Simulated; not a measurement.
SnS2 (Berndtite-2T):

```
Sn S
1.0
     3.63900    0.00000    0.00000
    -1.81950    3.15147    0.00000
     0.00000    0.00000    5.86800
Sn S
1 2
Direct
  0.00000 0.00000 0.00000
  0.66667 0.33333 0.75000
  0.33333 0.66667 0.25000
```

Base run:

| Quantity | Value |
| --- | --- |
| Program | unnamed code |
| Functional | PBEsol |
| Potentials or basis | built-in PAW |
| Cutoff | 420 eV (not typed: the program's choice for these potentials) |
| k mesh | 8 × 8 × 5 |
| Occupations | fermi-dirac, width 0.05 eV |
| Spin | no spin polarisation |

Its results: band gap on the k mesh 1.37 eV, indirect (least direct gap 1.87 eV); pressure 1.2 GPa; largest force 0.099 eV/Å.

Question: After a change of settings the same cell gave: band gap on the k mesh 1.53 eV, indirect (least direct gap 2.01 eV); pressure 5.8 GPa; largest force 0.270 eV/Å. Which change was it?
A. functional from PBEsol to HSE06; k mesh from 8 × 8 × 5 to 4 × 4 × 3
B. functional from PBEsol to revPBE
C. functional from PBEsol to r2SCAN0; cutoff from 420 eV (not typed: the program's choice for these potentials) to 500 eV (not typed: the program's choice for these potentials); k mesh from 8 × 8 × 5 to 4 × 4 × 3
D. functional from PBEsol to BLYP

Answer: B.

revPBE binds less tightly than PBEsol, so the same cell stands under more pressure.

Caveats: spin-orbit coupling is left out, which moves the levels of the heavy elements; this functional lacks dispersion, which binds the layers, so the pressure and a relaxed spacing across them are unreliable; the PAW data sets come from PBE, with cores solved anew for the run's functional, which leaves a small shift of forces and pressure.

Runs at the PBE level aren't shown here.

Run times: 8 timed runs behind this (inputs of 3 atoms) needed 7.8 s to 7.6 min of wall time each (median 2.6 min), on 2 threads of Intel Xeon at 2.5 GHz (Skylake/Cascade Lake). Among them: PBEsol band structure, 7.8 s; BLYP band structure, 7.9 s; revPBE band structure, 13 s; HSE06 band structure, 5.1 min; r2SCAN0 band structure, 7.6 min. The times give a sense of scale, and aren't a controlled comparison. The hosts were shared with other jobs. The program was a development build.
